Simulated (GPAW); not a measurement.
Crystal: TaW.

```
W Ta
1.0
     1.61413   -2.30703    0.00000
     1.61413    2.30703    0.00000
     0.00000    0.00000    4.52140
W Ta
1 1
Direct
  0.50000 0.50000 0.50000
  0.00000 0.00000 0.00000
```

The cell comes from a database or a generator and needn't be the stable form of this composition.

```yaml
Program: GPAW 26.7.0
Task: relaxation of cell and atoms
Functional: PBEsol
Dispersion: D3(BJ)+ATM
Potentials_or_basis: PAW data sets generated in the run's folder for this functional
Cutoff: 600 eV
Basis: pw
k_mesh: 7 × 7 × 5
Occupations: fermi-dirac, width 0.05 eV
Spin: no spin polarisation
```

At the start: pressure -10.4 GPa; volume 16.84 Å³/atom.

Question: How do energy, volume and symmetry change on relaxing?

Answer: Over 5 steps the energy falls by 23.1 meV/atom and the volume is 16.17 Å³/atom (-4.0 %); space group Cmmm (No. 65, to 0.05 Å).

Step by step:
```csv
step,energy change (eV),largest force (eV/Å),pressure (GPa),volume (Å³)
1,0.0000,0.0000,-10.42,33.67
2,-0.0367,0.0000,-4.59,32.89
3,-0.0451,0.0000,0.21,32.31
4,-0.0453,0.0000,0.10,32.32
5,-0.0461,0.0000,-0.07,32.33
```

Final structure:
```
CELL_PARAMETERS angstrom
1.58643 -2.26645 0.00000
1.58643 2.26645 0.00000
0.00000 0.00000 4.49581
ATOMIC_POSITIONS crystal
W 0.50000 0.50000 0.50000
Ta 0.00000 0.00000 0.00000
```

Caveat: the real-space grid changes only in steps as the cell moves; pairwise dispersion overbinds metals, which lowers pressure and volume.

Time and hardware: the GPAW run behind this (2 atoms in its input) took 58 s on one thread of Intel Xeon 6975P-C (Granite Rapids). The host was shared with other jobs.
